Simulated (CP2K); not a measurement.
Runs of CP2K 2026.2 on Hf. It takes space group P6_3/mmc (No. 194, hexagonal). The conventional cell has a = 3.197 Å, b = 3.197 Å, c = 5.058 Å, α = 90.00°, β = 90.00°, γ = 120.00°. Hf (site symmetry -6m2) is surrounded by 12 Hf at 3.13 to 3.20 Å. 

```tsv
level	potentials or basis	smearing	NGRIDS	basis sets	potentials	points a segment of the path (NPOINTS)	bands added on the path	gap on the mesh (eV)	pressure (GPa)
LDA	GTH_POTENTIALS Hf GTH-PADE-q12; TZVP-MOLOPT-PBE-GTH basis	fermi-dirac 0.01 eV	4	Hf TZVP-MOLOPT-PBE-GTH-q12	Hf GTH-PADE-q12 of GTH_POTENTIALS	6	4	none	-32.4
TB-mBJ	POTENTIAL_UZH Hf GTH-PBE-q12; TZVP-MOLOPT-PBE-GTH basis	fermi-dirac 0.1 eV	5	Hf TZVP-MOLOPT-PBE-GTH-q12	Hf GTH-PBE-q12 of POTENTIAL_UZH	8	6	none	-
PBEsol	POTENTIAL_UZH Hf GTH-PBE-q12; TZVP-MOLOPT-PBE-GTH basis	fermi-dirac 0.05 eV	4	Hf TZVP-MOLOPT-PBE-GTH-q12	Hf GTH-PBE-q12 of POTENTIAL_UZH	6	2	none	-2.9
r2SCAN	POTENTIAL_UZH Hf GTH-SCAN-q12; TZVP-MOLOPT-SCAN-GTH basis	fermi-dirac 0.0259 eV	4	Hf TZVP-MOLOPT-SCAN-GTH-q12	Hf GTH-SCAN-q12 of POTENTIAL_UZH	8	4	none	(a)
```

Alike in all rows: task band structure; no spin polarisation; cell as given; k mesh 10 × 10 × 5.

Task: Fill in the values left out.

Result: (a) -3.5.

Caveats: spin-orbit coupling is left out, which moves the levels of the heavy elements; the basis of atomic orbitals isn't converged, which shifts pressures, moduli and gaps; the potentials were made for another functional, which shifts forces and pressure (some runs); the pressure on the cell as given is tens of GPa (some runs); this is a model potential without an energy functional, so only levels have meaning (some runs).

A k mesh can miss the band edges, and the runs leave out spin-orbit coupling on Hf.

A gap of «none» marks a metal or a gap under the smearing width.

Runs at the PBE level aren't shown here.

Wall times with 2 atoms in the input: PBEsol band structure, 32 s; LDA band structure, 34 s; TB-mBJ band structure, 61 s; r2SCAN band structure, 67 s. They ran on 2 threads of Arm Neoverse V2. Launch command: `OMP_NUM_THREADS=2 cp2k.psmp -i hf_bands.inp -o hf_bands.out`. The times give a sense of scale, and aren't a controlled comparison. The hosts were shared with other jobs, which can slow a run.
